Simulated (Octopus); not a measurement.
# Ag (Fm-3m) in Octopus: further runs

The runs below take Ag through single point, with PBE.

Everything below comes from runs of Octopus 16.4. Logs are shortened: lines on timing, memory, paths and dates and some standing lists are left out, and cuts for length are marked.

## (1) The structure

It takes space group Fm-3m (No. 225, cubic). The conventional cell has a = 4.085 Å, b = 4.085 Å, c = 4.085 Å, α = 90.00°, β = 90.00°, γ = 90.00°. Ag (site symmetry m-3m) has 12 Ag at 2.89 Å as nearest neighbours.

## (2) Single point, PBE, 17.05 Å³/atom

inp

```
CalculationMode = gs
UnitsOutput = eV_Angstrom
PeriodicDimensions = 3
ExperimentalFeatures = yes
PseudopotentialSet = pseudodojo_pbe
%LatticeParameters
 1*angstrom | 1*angstrom | 1*angstrom
%
%LatticeVectors
 0 | 2.04275 | 2.04275
 2.04275 | 0 | 2.04275
 2.04275 | 2.04275 | 0
%
%ReducedCoordinates
 "Ag" | 0 | 0 | 0
%
%Spacing
 0.13131294*angstrom | 0.13131294*angstrom | 0.13131294*angstrom
%
DerivativesOrder = 8
%KPointsGrid
 11 | 11 | 11
%
KPointsUseSymmetries = yes
XCFunctional = gga_x_pbe + gga_c_pbe
SmearingFunction = fermi_dirac
Smearing = 0.05*eV
ExtraStates = 7
Eigensolver = chebyshev_filter
ConvRelDens = 1e-6
MaximumIter = 120
%Output
 density | cube
 elf | cube
 potential | cube
%
```

Potentials or basis: pseudodojo_pbe (PseudoDojo 0.5, PBE).

The run is started by

```console
$ OMP_NUM_THREADS=1 octopus > out.log
```

out.log:

```text
Running octopus

[... 13 lines left out ...]

Input: [AllElectronType = no]
Input: [PseudopotentialSet = pseudodojo_pbe]
Reading Coordinates from ReducedCoordinates block

****************************** Species *******************************
  Species 'Ag'
    type             : pseudopotential
    file             : 'Ag.upf'
    file format      : UPF2
    valence charge   : 19.0
    atomic number    :  47
    form on file     : kleinman-bylander
    lmax             : 2
    llocal           : -1
    projectors per l : 2
    total projectors : 6
    application form : kleinman-bylander
    orbitals         : 10
    bound orbitals   : 10

**********************************************************************

***************************** Symmetries *****************************
Space group No.  225
International: Fm-3m
Schoenflies: Oh^5
Info: The system has    48 symmorphic symmetries that can be used.
  Index                Rotation matrix                      Fractional translations
    1 :     1   0   0     0   1   0     0   0   1      0.000000    0.000000    0.000000
    2 :    -1   0   0     0  -1   0     0   0  -1      0.000000    0.000000    0.000000
    3 :     1   0  -1     1   0   0     1  -1   0      0.000000    0.000000    0.000000
    4 :    -1   0   1    -1   0   0    -1   1   0      0.000000    0.000000    0.000000
    5 :     0   1  -1     1   0  -1     0   0  -1      0.000000    0.000000    0.000000
    6 :     0  -1   1    -1   0   1     0   0   1      0.000000    0.000000    0.000000
[... 40 lines left out ...]
   47 :     0   1  -1    -1   1   0     0   1   0      0.000000    0.000000    0.000000
   48 :     0  -1   1     1  -1   0     0  -1   0      0.000000    0.000000    0.000000
Info: The system also has     0 nonsymmorphic symmetries (not used for electrons).
**********************************************************************

Input: [CurvMethod = curv_affine]
Input: [DerivativesStencil = stencil_stargeneral]

****************************** Lattice *******************************
  Lattice Vectors [A]
    0.000000    2.042750    2.042750
    2.042750    0.000000    2.042750
    2.042750    2.042750    0.000000
  Cell volume =            17.0481 [A^3]
  Reciprocal-Lattice Vectors [A^-1]
   -1.537923    1.537923    1.537923
    1.537923   -1.537923    1.537923
    1.537923    1.537923   -1.537923
  Cell angles [degree]
    alpha =   60.000
    beta  =   60.000
    gamma =   60.000
**********************************************************************

Checking if the generated full k-point grid is symmetric

    56 k-points generated from parameters :
 ---------------------------------------------------
    n =   11   11   11

    s1  =  0.50  0.50  0.50

   index |      weight  |             coordinates              |
       1 |     0.000751 |    0.000000    0.000000    0.000000  |
       2 |     0.006011 |    0.090909    0.000000    0.000000  |
       3 |     0.004508 |    0.090909    0.090909    0.000000  |
       4 |     0.009016 |   -0.090909    0.090909    0.000000  |
       5 |     0.018032 |   -0.090909    0.090909    0.090909  |
       6 |     0.006011 |    0.181818    0.000000    0.000000  |
[... 48 lines left out ...]
      55 |     0.004508 |    0.454545    0.454545    0.000000  |
      56 |     0.009016 |   -0.454545    0.454545    0.000000  |

Input: [SmearingFunction = fermi_dirac]
Input: [SymmetrizeDensity = yes]

******************************* States *******************************
Total electronic charge  =       19.000
Number of states         =       17
States block-size        =        4
**********************************************************************
[... 5 lines left out ...]
Simulation Box:
  Type = parallelepiped
  Lengths [A] = (   2.889,   2.889,   2.889)
Main mesh:
  Spacing [A] = ( 0.131, 0.131, 0.131)    volume/point [A^3] =      0.00160
  # inner mesh =      10648
  # total mesh =      42920
  Grid Cutoff [eV] =  2180.758472    Grid Cutoff [Ry] =   160.282805
**********************************************************************

[... 70 lines left out ...]
** Warning:
**   Cannot do LCAO for all states because there are not enough atomic orbitals.
**   Required: 17. Available: 10. 7 orbitals will be randomized.

Info: Unnormalized total charge =     18.998231
Info: Renormalized total charge =     19.000000

** Warning:
**   Symmetrization discrepancy ratio (scalar) =  1.81484E-05

Info: Setting up Hamiltonian.
Info: Performing initial LCAO calculation with     10 orbitals.
Info: Getting Hamiltonian matrix elements.

Eigenvalues [eV]
 #st  Spin   Eigenvalue      Occupation
#k =       1, k = (  0.000000,  0.000000,  0.000000)
   1   --   -84.141855       2.000000
   2   --   -47.611197       2.000000
   3   --   -47.611197       2.000000
   4   --   -47.610197       2.000000
   5   --    -1.097962       2.000000
   6   --     2.603385       2.000000
   7   --     2.603385       2.000000
   8   --     2.603842       2.000000
   9   --     3.695588       2.000000
  10   --     3.695588       2.000000
#k =       2, k = (  0.090909,  0.000000,  0.000000)
   1   --   -84.091265       2.000000
   2   --   -47.601276       2.000000
   3   --   -47.600393       2.000000
   4   --   -47.515113       2.000000
   5   --    -0.836563       2.000000
   6   --     2.903144       2.000000
   7   --     2.903630       2.000000
   8   --     3.127614       2.000000
   9   --     4.086775       2.000000
  10   --     4.086851       2.000000
[... 54 further k-points ...]
Fermi energy =    19.193490 eV
Generating random wavefunctions for states       11 and above
Orthogonalizing wavefunctions.
Info: Ground-state restart information will be written to 'restart/gs'.
Info: SCF using complex wavefunctions.
Info: Starting SCF iteration.

** Warning:
**   Symmetrization discrepancy ratio (scalar) =  4.74974E-02

*********************** SCF CYCLE ITER #    1 ************************
 etot  = -4.16480918E+03 abs_ev   =  8.75E+01 rel_ev   =  2.07E-01
 ediff =        1.53E+02 abs_dens =  7.94E-01 rel_dens =  4.18E-02
Matrix vector products: 1400
Converged eigenvectors: 0

#  State  KPoint  Eigenvalue [eV]  Occupation    Error
      1       1      -84.143327    2.000000   ( 1.7E-07)
      1       2      -84.141874    2.000000   ( 1.2E-05)
      1       3      -84.141390    2.000000   ( 2.6E-05)
      1       4      -84.139606    2.000000   ( 2.3E-05)
      1       5      -84.138307    2.000000   ( 3.3E-05)
      1       6      -84.137974    2.000000   ( 3.6E-05)
      1      10      -84.136195    2.000000   ( 4.3E-05)
      1       7      -84.135303    2.000000   ( 2.5E-05)
[... 23 lines left out ...]
     17      47       39.995577    0.000000   ( 1.6E-01)
     17      25       40.218959    0.000000   ( 1.6E-01)
     17      50       40.354734    0.000000   ( 1.9E-01)
     17      56       41.169084    0.000000   ( 1.5E-01)
     17      54       41.629451    0.000000   ( 1.6E-01)
     17      45       42.283256    0.000000   ( 1.7E-01)
     17      55       43.018588    0.000000   ( 1.7E-01)
     17      49       43.387819    0.000000   ( 1.9E-01)

Density of states:

--------------------%-------------------------------------------------
--------------------%-------------------------------------------------
--------------------%--------------------------%----------------------
--------------------%--------------------------%----------------------
--------------------%--------------------------%----------------------
--------------------%--------------------------%%---------------------
--------------------%-------------------------%%%---------------------
%-------------------%-------------------------%%%---------------------
%-------------------%-------------------------%%%-------%-%%--%%%-----
%-------------------%-------------------------%%%%%%%%%%%%%%%%%%%%%%--
                                                 ^

Fermi energy =     7.035477 eV

**********************************************************************

*********************** SCF CYCLE ITER #    2 ************************
 etot  = -4.20892826E+03 abs_ev   =  1.60E+01 rel_ev   =  3.66E-02
 ediff =        1.62E+00 abs_dens =  3.51E-01 rel_dens =  1.85E-02
Matrix vector products: 1400
Converged eigenvectors: 0
[... 103 lines left out ...]
*********************** SCF CYCLE ITER #   11 ************************
 etot  = -4.21827661E+03 abs_ev   =  4.91E-05 rel_ev   =  1.11E-07
 ediff =        3.70E-06 abs_dens =  6.28E-07 rel_dens =  3.31E-08
Matrix vector products: 1400
Converged eigenvectors: 42

#  State  KPoint  Eigenvalue [eV]  Occupation    Error
      1       1      -85.600828    2.000000   ( 1.0E-07)
      1       2      -85.599459    2.000000   ( 1.0E-07)
      1       3      -85.599003    2.000000   ( 7.4E-08)
      1       4      -85.597323    2.000000   ( 7.4E-08)
      1       5      -85.596100    2.000000   ( 7.4E-08)
      1       6      -85.595787    2.000000   ( 1.0E-07)
      1      10      -85.594111    2.000000   ( 7.3E-08)
      1       7      -85.593271    2.000000   ( 1.0E-07)
[... 23 lines left out ...]
     17      45       37.177374    0.000000   ( 6.9E-02)
     17      42       37.284952    0.000000   ( 7.2E-02)
     17      46       37.507023    0.000000   ( 5.5E-02)
     17      49       37.804866    0.000000   ( 4.6E-02)
     17      53       38.424639    0.000000   ( 2.0E-02)
     17      56       39.356861    0.000000   ( 1.3E-02)
     17      54       39.773556    0.000000   ( 8.9E-02)
     17      55       41.285661    0.000000   ( 9.0E-02)

Density of states:

--------------------%-------------------------------------------------
--------------------%---------------------------%---------------------
--------------------%---------------------------%---------------------
--------------------%--------------------------%%---------------------
--------------------%--------------------------%%---------------------
--------------------%--------------------------%%---------------------
--------------------%--------------------------%%---------------------
%-------------------%--------------------------%%---------------%-----
%-------------------%--------------------------%%-------%%%%%-%%%%----
%-------------------%--------------------------%%%%%%%%%%%%%%%%%%%%---
                                                  ^

Fermi energy =     6.655574 eV

**********************************************************************

Info: SCF converged in   11 iterations

** Warning:
**   Some of the states are not fully converged!

Info: Number of matrix-vector products:      15400
Info: Writing output to static/

Info: Finished writing information to 'restart/gs'.

Octopus emitted 16 warnings.
```

It took 6 min on 1 thread of Arm Neoverse N1, shared host; peak memory 0.76 GiB.

Results:

```
Free energy            : -4218.2794 eV
Band gap on the k mesh : none (metal or under the smearing width)
```

## (3) Single point, PBE, 17.05 Å³/atom

inp, as its differences from that of step 2:

```diff
@@ -4,3 +4,3 @@
 ExperimentalFeatures = yes
-PseudopotentialSet = pseudodojo_pbe
+PseudopotentialSet = sg15
 %LatticeParameters
@@ -28,5 +28,6 @@
 ExtraStates = 7
-Eigensolver = chebyshev_filter
+Eigensolver = rmmdiis
 ConvRelDens = 1e-6
 MaximumIter = 120
+SCFCalculateStress = yes
 %Output
```

Potentials or basis: sg15 (PBE).

The run is started by

```console
$ OMP_NUM_THREADS=1 octopus > out.log
```

Run time: 19 min. Hardware: 1 thread of Arm Neoverse N1, shared host; peak memory 0.74 GiB.

It converged, with:

```yaml
Free_energy: -3913.5721 eV
Pressure: 4.6 GPa
Band_gap_on_the_k_mesh: none (metal or under the smearing width)
```

## (4) Single point, PBE, 17.05 Å³/atom

inp, as its differences from that of step 3:

```diff
@@ -4,3 +4,3 @@
 ExperimentalFeatures = yes
-PseudopotentialSet = sg15
+PseudopotentialSet = pseudodojo_pbesol
 %LatticeParameters
@@ -28,6 +28,5 @@
 ExtraStates = 7
-Eigensolver = rmmdiis
+Eigensolver = chebyshev_filter
 ConvRelDens = 1e-6
 MaximumIter = 120
-SCFCalculateStress = yes
 %Output
```

Potentials or basis: pseudodojo_pbesol (PseudoDojo 0.4, PBEsol).

The run is started by

```console
$ OMP_NUM_THREADS=1 octopus > out.log
```

Run time: 6.6 min. Hardware: 1 thread of Arm Neoverse N1, shared host; peak memory 0.76 GiB.

It converged, with:

```
Free energy            : -4220.1099 eV
Band gap on the k mesh : none (metal or under the smearing width)
```

Caveat: the potentials were made for another functional, which shifts forces and pressure.

## (5) Single point, PBE, 17.05 Å³/atom

inp, as its differences from that of step 4:

```diff
@@ -4,3 +4,3 @@
 ExperimentalFeatures = yes
-PseudopotentialSet = pseudodojo_pbesol
+PseudopotentialSet = pseudodojo_lda
 %LatticeParameters
@@ -31,6 +31 @@
 MaximumIter = 120
-%Output
- density | cube
- elf | cube
- potential | cube
-%
```

Potentials or basis: pseudodojo_lda (PseudoDojo 0.4, LDA).

The run is started by

```console
$ OMP_NUM_THREADS=1 octopus > out.log
```

Run time: 7 min. Hardware: 1 thread of Arm Neoverse N1, shared host; peak memory 0.75 GiB.

Results (log left out):

| Property | Result |
| --- | --- |
| Free energy | -4223.5220 eV |
| Band gap on the k mesh | none (metal or under the smearing width) |

Caveat: the potentials were made for another functional, which shifts forces and pressure.

## (6) Single point, PBE, 17.05 Å³/atom

inp, as its differences from that of step 5:

```diff
@@ -4,3 +4,3 @@
 ExperimentalFeatures = yes
-PseudopotentialSet = pseudodojo_lda
+PseudopotentialSet = hgh_lda
 %LatticeParameters
@@ -31 +31,7 @@
 MaximumIter = 120
+SCFCalculateStress = yes
+%Output
+ density | cube
+ elf | cube
+ potential | cube
+%
```

Potentials or basis: hgh_lda (LDA).

The run is started by

```console
$ OMP_NUM_THREADS=1 octopus > out.log
```

Wall time 13 min (1 thread of Arm Neoverse N1, shared host); peak memory 0.61 GiB.

Results (log left out):

```yaml
Free_energy: -12.3874 eV
Pressure: -39.7 GPa
Band_gap_on_the_k_mesh: none (metal or under the smearing width)
```

Caveat: this is an older set of potentials, less accurate than current ones; the pressure on the cell as given is tens of GPa; the potentials were made for another functional, which shifts forces and pressure.

## (7) Single point, PBE, 17.05 Å³/atom

inp, as its differences from that of step 6:

```diff
@@ -4,3 +4,3 @@
 ExperimentalFeatures = yes
-PseudopotentialSet = hgh_lda
+PseudopotentialSet = hgh_lda_sc
 %LatticeParameters
@@ -32,6 +32 @@
 SCFCalculateStress = yes
-%Output
- density | cube
- elf | cube
- potential | cube
-%
```

Potentials or basis: hgh_lda_sc (LDA, semicore).

The run is started by

```console
$ OMP_NUM_THREADS=1 octopus > out.log
```

Wall time 7.3 min (1 thread of Arm Neoverse N1, shared host); peak memory 0.63 GiB.

The run converged. Its results:

| Property | Result |
| --- | --- |
| Free energy | -1008.8427 eV |
| Pressure | 3.0 GPa |
| Band gap on the k mesh | none (metal or under the smearing width) |

Caveat: this is an older set of potentials, less accurate than current ones; the potentials were made for another functional, which shifts forces and pressure.

## (8) Single point, PBE, 17.05 Å³/atom

inp, as its differences from that of step 7:

```diff
@@ -4,3 +4,6 @@
 ExperimentalFeatures = yes
-PseudopotentialSet = hgh_lda_sc
+PseudopotentialSet = none
+%Species
+ "Ag" | species_pseudo | file | "Ag.upf"
+%
 %LatticeParameters
@@ -31,2 +34 @@
 MaximumIter = 120
-SCFCalculateStress = yes
```

Potentials or basis: PseudoDojo 0.5 stringent (PBE).

The run is started by

```console
$ OMP_NUM_THREADS=1 octopus > out.log
```

Run time: 6.8 min. Hardware: 1 thread of Arm Neoverse N1, shared host; peak memory 0.76 GiB.

The run converged. Its results:

```yaml
Free_energy: -4218.2794 eV
Band_gap_on_the_k_mesh: none (metal or under the smearing width)
```

## (9) Single point, PBE, 17.05 Å³/atom

inp, as its differences from that of step 8:

```diff
@@ -34 +34,6 @@
 MaximumIter = 120
+%Output
+ density | cube
+ elf | cube
+ potential | cube
+%
```

Potentials or basis: SPMS 1.0 (PBE).

The run is started by

```console
$ OMP_NUM_THREADS=1 octopus > out.log
```

Run time: 7.2 min. Hardware: 1 thread of Arm Neoverse N1, shared host; peak memory 0.77 GiB.

The run converged. Its results:

| Item | Value |
| --- | --- |
| Free energy | -4047.7042 eV |
| Band gap on the k mesh | none (metal or under the smearing width) |

## (10) Single point, PBE, 17.05 Å³/atom

inp is that of step 9.

Potentials or basis: in-house norm-conserving set, PBE, scalar relativistic.

The run is started by

```console
$ OMP_NUM_THREADS=1 octopus > out.log
```

It took 7.7 min on 1 thread of Arm Neoverse N1, shared host; peak memory 0.76 GiB.

It converged, with:

```
Free energy            : -4215.0102 eV
Band gap on the k mesh : none (metal or under the smearing width)
```
